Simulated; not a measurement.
The system is MgTe.

```
Te Mg
1.0
     4.21429    0.00000    0.00000
    -2.10715    3.64969    0.00000
     0.00000    0.00000    6.86211
Te Mg
2 2
Direct
  0.66667 0.33333 0.75000
  0.33333 0.66667 0.25000
  0.00000 0.00000 0.00000
  0.00000 0.00000 0.50000
```

The cell comes from a database or a generator and needn't be the stable form of this composition.

Base run:

```yaml
Program: an electronic-structure code
Functional: PBEsol
Potentials_or_basis: built-in PAW
Cutoff: "420 eV (not typed: the program's choice for these potentials)"
k_mesh: 7 × 7 × 4
Occupations: fermi-dirac, width 0.05 eV
Spin: no spin polarisation
```

Its results: band gap on the k mesh 1.05 eV, indirect (least direct gap 1.80 eV); pressure -1.1 GPa.

Task: The run is repeated on the same cell with these changes: functional from PBEsol to LDA. What comes out?

Result: Band gap on the k mesh 0.98 eV, indirect (least direct gap 1.68 eV); pressure -2.6 GPa.

LDA binds more tightly than PBEsol, so the same cell stands under less pressure.

Caveats: the k mesh misses the band edges, so the gap on the mesh is wider than the one along the path; spin-orbit coupling is left out, which moves the levels of the heavy elements; the PAW data sets come from PBE, with cores solved anew for the run's functional, which leaves a small shift of forces and pressure.

Wall times with 4 atoms in the input: PBEsol band structure, 11 s; LDA band structure, 16 s. They ran on one thread of Intel Xeon at 2.3 GHz. Launch command: `dft run input.yaml --threads 1 --pin off --max-ram 3584MiB --backend cpu --events-out ev --progress --plain --runs-dir out`. This isn't a like-for-like benchmark. The hosts were shared, and the program was a development build.
